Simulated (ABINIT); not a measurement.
SrSi:

```
Sr Si
1.0
     2.41500   -5.66500    0.00000
     2.41500    5.66500    0.00000
     0.00000    0.00000    4.04000
Sr Si
2 2
Cartesian
  2.4150 1.5862 1.0100
  2.4150 -1.5862 3.0300
  2.4150 4.9172 1.0100
  2.4150 -4.9172 3.0300
```

Base run:

```yaml
Program: ABINIT 10.8.3 (patched build)
Functional: PBEsol
Potentials_or_basis: PseudoDojo NC SR PBEsol v0.4.1 standard
Cutoff: 762 eV
k_mesh: 4 × 4 × 5
Occupations: fermi-dirac, width 0.05 eV
Spin: no spin polarisation
```

Its results: band gap on the k mesh none (metal or under the smearing width); pressure -2.0 GPa; largest force 0.334 eV/Å.

Q: The run is repeated on the same cell with these changes: functional from PBEsol to LDA; potentials or basis from PseudoDojo NC SR PBEsol v0.4.1 standard to JTH PAW LDA v2.0; cutoff from 762 eV to 299 eV. What comes out?

A: Band gap on the k mesh none (metal or under the smearing width); pressure -3.5 GPa; largest force 0.337 eV/Å.

Caveats: the cutoff is short for stress, so the pressure is rough (some runs).

Wall time of the runs with 4 atoms in the input: LDA single point, 19 s on one thread of Arm Neoverse V1; PBEsol single point, 44 s on one thread of AMD EPYC 9R45 (Zen 5). Launch command: `abinit run.abi > log 2>&1`. This isn't a like-for-like benchmark. The hosts were shared with other jobs.
